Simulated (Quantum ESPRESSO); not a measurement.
# NbIr (P4/mmm) in Quantum ESPRESSO: reference runs

How does NbIr come out in PBE? The cell is run as given and disturbed.

Program: Quantum ESPRESSO 7.5. These are calculated values, not measurements. Logs are shortened: lines on timing, memory, paths and dates and some standing lists are left out, and cuts for length are marked.

**1. The structure**

The structure is tetragonal, space group P4/mmm (No. 123). The conventional cell has a = 2.850 Å, b = 2.850 Å, c = 3.861 Å, α = 90.00°, β = 90.00°, γ = 90.00°. Ir (site symmetry 4/mmm) has 8 Nb at 2.79 Å and 4 Ir at 2.85 Å as nearest neighbours. Nb (site symmetry 4/mmm) has 8 Ir at 2.79 Å and 4 Nb at 2.85 Å as nearest neighbours.

**2. Single point, PBE**

pw.in reads:

```
&CONTROL
  calculation = 'scf'
  prefix = 'pwscf'
  outdir = './tmp'
  pseudo_dir = './pseudo'
  tprnfor = .true.
  tstress = .true.
  disk_io = 'low'
/
&SYSTEM
  ibrav = 0
  celldm(1) = 8
  nat = 2
  ntyp = 2
  ecutwfc = 55
  ecutrho = 440
  nbnd = 21
  occupations = 'smearing'
  smearing = 'fd'
  degauss = 0.00367493
/
&ELECTRONS
  conv_thr = 4d-10
  electron_maxstep = 120
  mixing_beta = 0.5
/
ATOMIC_SPECIES
Ir   192.2170 Ir_pbe_v1.2.uspp.F.UPF
Nb    92.9064 Nb.pbe-spn-kjpaw_psl.0.3.0.UPF
CELL_PARAMETERS alat
  0.6732970015224   0.0000000000000   0.0000000000000
  0.0000000000000   0.6732970015224   0.0000000000000
  0.0000000000000   0.0000000000000   0.9120290708975
ATOMIC_POSITIONS crystal
Ir     0.0000000000    0.0000000000    0.0000000000
Nb     0.5000000000    0.5000000000    0.5000000000
K_POINTS automatic
9 9 7 0 0 0
```

pp_density.in reads:

```
&INPUTPP
  prefix = 'pwscf'
  outdir = './tmp'
  filplot = 'density.dat'
  plot_num = 0
/
&PLOT
  nfile = 1
  filepp(1) = 'density.dat'
  iflag = 3
  output_format = 6
  fileout = 'density.cube'
/
```

pp_potential.in reads:

```
&INPUTPP
  prefix = 'pwscf'
  outdir = './tmp'
  filplot = 'potential.dat'
  plot_num = 11
/
&PLOT
  nfile = 1
  filepp(1) = 'potential.dat'
  iflag = 3
  output_format = 6
  fileout = 'potential.cube'
/
```

Potentials or basis: SSSP 1.3 efficiency PBE.

Command:

```sh
$ OMP_NUM_THREADS=1 pw.x -in pw.in > pw.out
$ OMP_NUM_THREADS=1 pp.x -in pp_density.in > pp_density.out
$ OMP_NUM_THREADS=1 pp.x -in pp_potential.in > pp_potential.out
```

pw.out:

```text
This program is part of the open-source Quantum ESPRESSO suite
     for quantum simulation of materials; please cite
         "P. Giannozzi et al., J. Phys.:Condens. Matter 21 395502 (2009);
         "P. Giannozzi et al., J. Phys.:Condens. Matter 29 465901 (2017);
         "P. Giannozzi et al., J. Chem. Phys. 152 154105 (2020);
     in publications or presentations arising from this work. More details at

     file Nb.pbe-spn-kjpaw_psl.0.3.0.UPF: wavefunction(s)  4S 4P renormalized
     Message from routine setup:
     using ibrav=0 with symmetry is DISCOURAGED, use correct ibrav instead

     G-vector sticks info
     --------------------
     sticks:   dense  smooth     PW     G-vecs:    dense   smooth      PW
     Sum        1005     505    149                32909    11651    1975

     Using Slab Decomposition

     bravais-lattice index     =            0
     lattice parameter (alat)  =       8.0000  a.u.
     unit-cell volume          =     211.6859 (a.u.)^3
     number of atoms/cell      =            2
     number of atomic types    =            2
     number of electrons       =        28.00
     number of Kohn-Sham states=           21
     kinetic-energy cutoff     =      55.0000  Ry
     charge density cutoff     =     440.0000  Ry
     scf convergence threshold =      4.0E-10
     mixing beta               =       0.5000
     number of iterations used =            8  plain     mixing
     Exchange-correlation= SLA  PW   PBX  PBC
                           (   1   4   3   4   0   0   0)

     celldm(1)=   8.000000  celldm(2)=   0.000000  celldm(3)=   0.000000
     celldm(4)=   0.000000  celldm(5)=   0.000000  celldm(6)=   0.000000

     crystal axes: (cart. coord. in units of alat)
               a(1) = (   0.673297   0.000000   0.000000 )
               a(2) = (   0.000000   0.673297   0.000000 )
               a(3) = (   0.000000   0.000000   0.912029 )

     reciprocal axes: (cart. coord. in units 2 pi/alat)
               b(1) = (  1.485229  0.000000  0.000000 )
               b(2) = (  0.000000  1.485229  0.000000 )
               b(3) = (  0.000000  0.000000  1.096456 )

     PseudoPot. # 1 for Ir read from file:
     Ir_pbe_v1.2.uspp.F.UPF
     Pseudo is Ultrasoft + core correction, Zval = 15.0
     Generated by new atomic code, or converted to UPF format
     Using radial grid of  983 points,  7 beta functions with:
                l(1) =   0
                l(2) =   0
                l(3) =   1
                l(4) =   1
                l(5) =   1
                l(6) =   2
                l(7) =   2
     Q(r) pseudized with  8 coefficients,  rinner =    1.400   1.400   1.400
                                                       1.400   1.400

     PseudoPot. # 2 for Nb read from file:
     Nb.pbe-spn-kjpaw_psl.0.3.0.UPF
     Pseudo is Projector augmented-wave + core cor, Zval = 13.0
     Generated using "atomic" code by A. Dal Corso  v.5.0.99 svn rev. 10869
     Shape of augmentation charge: PSQ
     Using radial grid of 1227 points,  6 beta functions with:
                l(1) =   0
                l(2) =   0
                l(3) =   1
                l(4) =   1
                l(5) =   2
                l(6) =   2
     Q(r) pseudized with 0 coefficients

     atomic species   valence    mass     pseudopotential
     Ir               15.00   192.21700     Ir( 1.00)
     Nb               13.00    92.90640     Nb( 1.00)

     16 Sym. Ops., with inversion, found

   Cartesian axes

     site n.     atom                  positions (alat units)
         1        Ir     tau(   1) = (   0.0000000   0.0000000   0.0000000  )
         2        Nb     tau(   2) = (   0.3366485   0.3366485   0.4560145  )

     number of k points=    60  Fermi-Dirac smearing, width (Ry)=  0.0037
                       cart. coord. in units 2pi/alat
        k(    1) = (   0.0000000   0.0000000   0.0000000), wk =   0.0035273
        k(    2) = (   0.0000000   0.0000000   0.1566366), wk =   0.0070547
        k(    3) = (   0.0000000   0.0000000   0.3132732), wk =   0.0070547
        k(    4) = (   0.0000000   0.0000000   0.4699098), wk =   0.0070547
        k(    5) = (   0.0000000   0.1650254   0.0000000), wk =   0.0141093
        k(    6) = (   0.0000000   0.1650254   0.1566366), wk =   0.0282187
[... 52 lines left out ...]
        k(   59) = (   0.6601016   0.6601016   0.3132732), wk =   0.0282187
        k(   60) = (   0.6601016   0.6601016   0.4699098), wk =   0.0282187

     Dense  grid:    32909 G-vectors     FFT dimensions: (  36,  36,  50)

     Smooth grid:    11651 G-vectors     FFT dimensions: (  25,  25,  36)

     Initial potential from superposition of free atoms

     starting charge      27.4978, renormalised to      28.0000

     negative rho (up, down):  3.659E-01 0.000E+00
     Starting wfcs are   22 randomized atomic wfcs

     Self-consistent Calculation

     iteration #  1     ecut=    55.00 Ry     beta= 0.50
     Davidson diagonalization with overlap
     ethr =  1.00E-02,  avg # of iterations =  3.9

     negative rho (up, down):  3.126E-01 0.000E+00

     total energy              =    -515.73102326 Ry
     estimated scf accuracy    <       1.14724271 Ry

     iteration #  2     ecut=    55.00 Ry     beta= 0.50
     Davidson diagonalization with overlap
     ethr =  4.10E-03,  avg # of iterations =  2.0

     negative rho (up, down):  3.239E-01 0.000E+00

     total energy              =    -515.76142792 Ry
     estimated scf accuracy    <       2.28919210 Ry
[... 64 lines left out ...]
     iteration # 10     ecut=    55.00 Ry     beta= 0.50
     Davidson diagonalization with overlap
     ethr =  1.70E-10,  avg # of iterations =  1.0

     negative rho (up, down):  3.127E-01 0.000E+00

     total energy              =    -516.12589136 Ry
     estimated scf accuracy    <          5.0E-10 Ry

     iteration # 11     ecut=    55.00 Ry     beta= 0.50
     Davidson diagonalization with overlap
     ethr =  1.77E-12,  avg # of iterations =  2.6

     negative rho (up, down):  3.127E-01 0.000E+00

     End of self-consistent calculation

          k = 0.0000 0.0000 0.0000 (  1473 PWs)   bands (ev):

   -33.3276 -27.3626 -27.1893 -27.1893  -9.4238  -8.8926  -8.8926  13.0900
    15.6282  16.0362  19.2624  19.2624  20.5747  21.2345  23.0367  25.4043
    25.9728  26.0144  26.0144  33.1110  33.1139

          k = 0.0000 0.0000 0.1566 (  1461 PWs)   bands (ev):

   -33.3290 -27.3594 -27.1891 -27.1891  -9.4439  -8.8941  -8.8941  13.3845
    15.8134  16.1522  19.3919  19.3919  20.3131  21.2753  22.6172  24.6346
    25.4398  25.4398  25.8852  32.9758  34.0197

          k = 0.0000 0.0000 0.3133 (  1453 PWs)   bands (ev):

   -33.3323 -27.3527 -27.1887 -27.1887  -9.4887  -8.8975  -8.8975  14.1716
    16.3025  16.4646  19.6962  19.7393  19.7393  21.3232  21.3721  23.3864
    24.3214  24.3214  25.6856  32.9773  36.1171
[... 331 lines left out ...]
          k = 0.6601 0.6601 0.3133 (  1446 PWs)   bands (ev):

   -33.1132 -27.4104 -27.4102 -27.3130  -9.7093  -9.7071  -9.2648  16.3856
    16.6145  17.0501  17.1905  20.8209  20.9020  21.9467  23.0266  24.7621
    26.9071  28.5544  29.4823  29.9453  32.8440

          k = 0.6601 0.6601 0.4699 (  1443 PWs)   bands (ev):

   -33.1123 -27.4100 -27.4094 -27.3154  -9.7149  -9.7143  -9.2838  16.8974
    17.5766  17.8658  18.0294  19.4026  19.6304  20.6647  22.8873  24.1440
    26.9570  28.3006  30.8688  31.6924  32.0593

     the Fermi energy is    21.5162 ev

!    total energy              =    -516.12589136 Ry
     estimated scf accuracy    <          1.1E-10 Ry
     smearing contrib. (-TS)   =      -0.00119630 Ry
     internal energy E=F+TS    =    -516.12469506 Ry

     The total energy is F=E-TS. E is the sum of the following terms:
     one-electron contribution =     -21.57624829 Ry
     hartree contribution      =      33.31925777 Ry
     xc contribution           =     -79.40786216 Ry
     ewald contribution        =    -239.96816037 Ry
     one-center paw contrib.   =    -208.49168202 Ry

     convergence has been achieved in  11 iterations

     negative rho (up, down):  3.127E-01 0.000E+00

     Forces acting on atoms (cartesian axes, Ry/au):

     atom    1 type  1   force =     0.00000000    0.00000000    0.00000000
     atom    2 type  2   force =     0.00000000    0.00000000    0.00000000

     Total force =     0.000000     Total SCF correction =     0.000000

     Computing stress (Cartesian axis) and pressure

     negative rho (up, down):  3.127E-01 0.000E+00
          total   stress  (Ry/bohr**3)                   (kbar)     P=       59.08
   0.00034839   0.00000000   0.00000000           51.25        0.00        0.00
   0.00000000   0.00034839   0.00000000            0.00       51.25        0.00
   0.00000000   0.00000000   0.00050798            0.00        0.00       74.73

=------------------------------------------------------------------------------=
   JOB DONE.
=------------------------------------------------------------------------------=
```

Wall time 36 s (1 thread of Intel Xeon at 2.70GHz, shared host); peak memory 0.21 GiB.

Results:

| Item | Value |
| --- | --- |
| Free energy | -7022.2505 eV |
| Pressure | 5.9 GPa |
| Band gap on the k mesh | none (metal or under the smearing width) |

Stress tensor (GPa, compression positive):
```
5.12 0.00 0.00
0.00 5.12 0.00
0.00 0.00 7.47
```

**3. Single point, PBE (atoms moved at random, drawn with an rms of 0.05 Å)**

pw.in reads:

```
&CONTROL
  calculation = 'scf'
  prefix = 'pwscf'
  outdir = './tmp'
  pseudo_dir = './pseudo'
  tprnfor = .true.
  tstress = .true.
  disk_io = 'nowf'
/
&SYSTEM
  ibrav = 0
  nat = 2
  ntyp = 2
  ecutwfc = 55
  ecutrho = 440
  nbnd = 21
  occupations = 'smearing'
  smearing = 'fd'
  degauss = 0.00367493
/
&ELECTRONS
  conv_thr = 4d-10
  electron_maxstep = 120
  mixing_beta = 0.5
/
ATOMIC_SPECIES
Ir   192.2170 Ir_pbe_v1.2.uspp.F.UPF
Nb    92.9064 Nb.pbe-spn-kjpaw_psl.0.3.0.UPF
CELL_PARAMETERS angstrom
   2.8503474350    0.0000000000    0.0000000000
   0.0000000000    2.8503474350    0.0000000000
   0.0000000000    0.0000000000    3.8610000000
ATOMIC_POSITIONS crystal
Ir     0.0021120000   -0.0029840000   -0.0010830000
Nb     0.5003660000    0.5111450000    0.4920300000
K_POINTS automatic
9 9 7 0 0 0
```

Potentials or basis: SSSP 1.3 efficiency PBE.

Command:

```sh
$ OMP_NUM_THREADS=1 pw.x -in pw.in > pw.out
```

pw.out:

```text
This program is part of the open-source Quantum ESPRESSO suite
     for quantum simulation of materials; please cite
         "P. Giannozzi et al., J. Phys.:Condens. Matter 21 395502 (2009);
         "P. Giannozzi et al., J. Phys.:Condens. Matter 29 465901 (2017);
         "P. Giannozzi et al., J. Chem. Phys. 152 154105 (2020);
     in publications or presentations arising from this work. More details at

     file Nb.pbe-spn-kjpaw_psl.0.3.0.UPF: wavefunction(s)  4S 4P renormalized

     G-vector sticks info
     --------------------
     sticks:   dense  smooth     PW     G-vecs:    dense   smooth      PW
     Sum        1005     505    149                32909    11651    1975

     Using Slab Decomposition

     bravais-lattice index     =            0
     lattice parameter (alat)  =       5.3864  a.u.
     unit-cell volume          =     211.6859 (a.u.)^3
     number of atoms/cell      =            2
     number of atomic types    =            2
     number of electrons       =        28.00
     number of Kohn-Sham states=           21
     kinetic-energy cutoff     =      55.0000  Ry
     charge density cutoff     =     440.0000  Ry
     scf convergence threshold =      4.0E-10
     mixing beta               =       0.5000
     number of iterations used =            8  plain     mixing
     Exchange-correlation= SLA  PW   PBX  PBC
                           (   1   4   3   4   0   0   0)

     celldm(1)=   5.386376  celldm(2)=   0.000000  celldm(3)=   0.000000
     celldm(4)=   0.000000  celldm(5)=   0.000000  celldm(6)=   0.000000

     crystal axes: (cart. coord. in units of alat)
               a(1) = (   1.000000   0.000000   0.000000 )
               a(2) = (   0.000000   1.000000   0.000000 )
               a(3) = (   0.000000   0.000000   1.354572 )

     reciprocal axes: (cart. coord. in units 2 pi/alat)
               b(1) = (  1.000000  0.000000  0.000000 )
               b(2) = (  0.000000  1.000000  0.000000 )
               b(3) = (  0.000000  0.000000  0.738241 )

     PseudoPot. # 1 for Ir read from file:
     Ir_pbe_v1.2.uspp.F.UPF
     Pseudo is Ultrasoft + core correction, Zval = 15.0
     Generated by new atomic code, or converted to UPF format
     Using radial grid of  983 points,  7 beta functions with:
                l(1) =   0
                l(2) =   0
                l(3) =   1
                l(4) =   1
                l(5) =   1
                l(6) =   2
                l(7) =   2
     Q(r) pseudized with  8 coefficients,  rinner =    1.400   1.400   1.400
                                                       1.400   1.400

     PseudoPot. # 2 for Nb read from file:
     Nb.pbe-spn-kjpaw_psl.0.3.0.UPF
     Pseudo is Projector augmented-wave + core cor, Zval = 13.0
     Generated using "atomic" code by A. Dal Corso  v.5.0.99 svn rev. 10869
     Shape of augmentation charge: PSQ
     Using radial grid of 1227 points,  6 beta functions with:
                l(1) =   0
                l(2) =   0
                l(3) =   1
                l(4) =   1
                l(5) =   2
                l(6) =   2
     Q(r) pseudized with 0 coefficients

     atomic species   valence    mass     pseudopotential
     Ir               15.00   192.21700     Ir( 1.00)
     Nb               13.00    92.90640     Nb( 1.00)

     No symmetry found

   Cartesian axes

     site n.     atom                  positions (alat units)
         1        Ir     tau(   1) = (   0.0021120  -0.0029840  -0.0014670  )
         2        Nb     tau(   2) = (   0.5003660   0.5111450   0.6664899  )

     number of k points=   284  Fermi-Dirac smearing, width (Ry)=  0.0037

     Number of k-points >= 100: set verbosity='high' to print them.

     Dense  grid:    32909 G-vectors     FFT dimensions: (  36,  36,  50)

     Smooth grid:    11651 G-vectors     FFT dimensions: (  25,  25,  36)

     Initial potential from superposition of free atoms

     starting charge      27.4978, renormalised to      28.0000

     negative rho (up, down):  3.660E-01 0.000E+00
     Starting wfcs are   22 randomized atomic wfcs

     Self-consistent Calculation

     iteration #  1     ecut=    55.00 Ry     beta= 0.50
     Davidson diagonalization with overlap
     ethr =  1.00E-02,  avg # of iterations =  3.9

     negative rho (up, down):  3.131E-01 0.000E+00

     total energy              =    -515.73062300 Ry
     estimated scf accuracy    <       1.14620158 Ry

     iteration #  2     ecut=    55.00 Ry     beta= 0.50
     Davidson diagonalization with overlap
     ethr =  4.09E-03,  avg # of iterations =  2.0

     negative rho (up, down):  3.245E-01 0.000E+00

     total energy              =    -515.76131385 Ry
     estimated scf accuracy    <       2.28630905 Ry

     iteration #  3     ecut=    55.00 Ry     beta= 0.50
     Davidson diagonalization with overlap
     ethr =  4.09E-03,  avg # of iterations =  1.8

     negative rho (up, down):  3.145E-01 0.000E+00

     total energy              =    -516.11493063 Ry
     estimated scf accuracy    <       0.06641529 Ry

     iteration #  4     ecut=    55.00 Ry     beta= 0.50
     Davidson diagonalization with overlap
     ethr =  2.37E-04,  avg # of iterations =  2.1

     negative rho (up, down):  3.123E-01 0.000E+00

     total energy              =    -516.12444427 Ry
     estimated scf accuracy    <       0.00294914 Ry

     iteration #  5     ecut=    55.00 Ry     beta= 0.50
     Davidson diagonalization with overlap
     ethr =  1.05E-05,  avg # of iterations =  9.0

     negative rho (up, down):  3.126E-01 0.000E+00

     total energy              =    -516.12491593 Ry
     estimated scf accuracy    <       0.00257562 Ry

     iteration #  6     ecut=    55.00 Ry     beta= 0.50
     Davidson diagonalization with overlap
     ethr =  9.20E-06,  avg # of iterations =  1.0

     negative rho (up, down):  3.128E-01 0.000E+00

     total energy              =    -516.12530851 Ry
     estimated scf accuracy    <       0.00005502 Ry

     iteration #  7     ecut=    55.00 Ry     beta= 0.50
     Davidson diagonalization with overlap
     ethr =  1.96E-07,  avg # of iterations =  4.2

     negative rho (up, down):  3.130E-01 0.000E+00

     total energy              =    -516.12531356 Ry
     estimated scf accuracy    <       0.00000869 Ry

     iteration #  8     ecut=    55.00 Ry     beta= 0.50
     Davidson diagonalization with overlap
     ethr =  3.10E-08,  avg # of iterations =  1.8

     negative rho (up, down):  3.130E-01 0.000E+00

     total energy              =    -516.12531518 Ry
     estimated scf accuracy    <       0.00000013 Ry

     iteration #  9     ecut=    55.00 Ry     beta= 0.50
     Davidson diagonalization with overlap
     ethr =  4.80E-10,  avg # of iterations =  4.5

     negative rho (up, down):  3.130E-01 0.000E+00

     total energy              =    -516.12531528 Ry
     estimated scf accuracy    <       0.00000007 Ry

     iteration # 10     ecut=    55.00 Ry     beta= 0.50
     Davidson diagonalization with overlap
     ethr =  2.60E-10,  avg # of iterations =  1.0

     negative rho (up, down):  3.130E-01 0.000E+00

     total energy              =    -516.12531528 Ry
     estimated scf accuracy    <          4.6E-09 Ry

     iteration # 11     ecut=    55.00 Ry     beta= 0.50
     Davidson diagonalization with overlap
     ethr =  1.65E-11,  avg # of iterations =  1.5

     negative rho (up, down):  3.130E-01 0.000E+00

     End of self-consistent calculation

     Number of k-points >= 100: set verbosity='high' to print the bands.

     the Fermi energy is    21.5196 ev

!    total energy              =    -516.12531528 Ry
     estimated scf accuracy    <          2.0E-10 Ry
     smearing contrib. (-TS)   =      -0.00119301 Ry
     internal energy E=F+TS    =    -516.12412227 Ry

     The total energy is F=E-TS. E is the sum of the following terms:
     one-electron contribution =     -21.63554813 Ry
     hartree contribution      =      33.34955799 Ry
     xc contribution           =     -79.40923552 Ry
     ewald contribution        =    -239.93718305 Ry
     one-center paw contrib.   =    -208.49171356 Ry

     convergence has been achieved in  11 iterations

     negative rho (up, down):  3.130E-01 0.000E+00

     Forces acting on atoms (cartesian axes, Ry/au):

     atom    1 type  1   force =    -0.00101924    0.00815171   -0.01043348
     atom    2 type  2   force =     0.00101924   -0.00815171    0.01043348

     Total force =     0.018780     Total SCF correction =     0.000003

     Computing stress (Cartesian axis) and pressure

     negative rho (up, down):  3.130E-01 0.000E+00
          total   stress  (Ry/bohr**3)                   (kbar)     P=       61.00
   0.00036439  -0.00000024   0.00000157           53.60       -0.04        0.23
  -0.00000024   0.00036067  -0.00001266           -0.04       53.06       -1.86
   0.00000157  -0.00001266   0.00051905            0.23       -1.86       76.35

=------------------------------------------------------------------------------=
   JOB DONE.
=------------------------------------------------------------------------------=
```

Run time: 1.7 min. Hardware: 1 thread of Intel Xeon at 2.70GHz, shared host; peak memory 0.31 GiB.

What came out:

* Free energy: -7022.2427 eV
* Pressure: 6.1 GPa
* Largest force: 0.341 eV/Å
* Band gap on the k mesh: none (metal or under the smearing width)

Forces in eV/Å, atoms in the order of the input:
```
Ir  -0.026  0.210 -0.268
Nb   0.026 -0.210  0.268
```

Stress tensor (GPa, compression positive):
```
 5.36  0.00  0.02
 0.00  5.31 -0.19
 0.02 -0.19  7.64
```

Levels at points of the mesh, in eV from the Fermi level:
```csv
k point,band 12,band 13,band 14,band 15,band 16,band 17
"(0.00, 0.00, 0.00)",-2.25,-0.95,-0.29,1.51,3.90,4.45
```
